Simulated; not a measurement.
**AlN: equation of state with r2SCAN**

The system is AlN.

```
Al N
1.0
     3.11300    0.00000    0.00000
    -1.55650    2.69594    0.00000
     0.00000    0.00000    4.98100
Al N
2 2
Direct
  0.66667 0.33333 0.50000
  0.33333 0.66667 0.00000
  0.66667 0.33333 0.88000
  0.33333 0.66667 0.38000
```

```json
{
  "Program": "unnamed code",
  "Task": "equation of state",
  "Functional": "r2SCAN",
  "Potentials or basis": "all-electron LAPW, scalar-relativistic",
  "Basis error allowed": "0.002 eV/atom",
  "k mesh": "10 × 10 × 6",
  "Occupations": "fermi-dirac, width 0.05 eV",
  "Spin": "no spin polarisation"
}
```

The equilibrium volume is 10.41 Å³/atom. The bulk modulus at fixed shape and positions is 211 GPa and the pressure derivative of the bulk modulus is 3.8.

Energy against volume, from the lowest point:
```tsv
volume (Å³/atom)	energy (meV/atom)
9.824	23.46
10.033	9.26
10.242	1.65
10.451	0.00
10.660	3.74
10.869	12.41
11.078	25.53
```

All runs of the series together: 2.9 min on 2 threads of AMD EPYC 7R43 64-Core Processor (Zen 3), on a shared host.

Caveat: the cell was scaled at fixed shape and fractional positions, which overstates the stiffness of a crystal with free parameters, most of all of layers and chains.
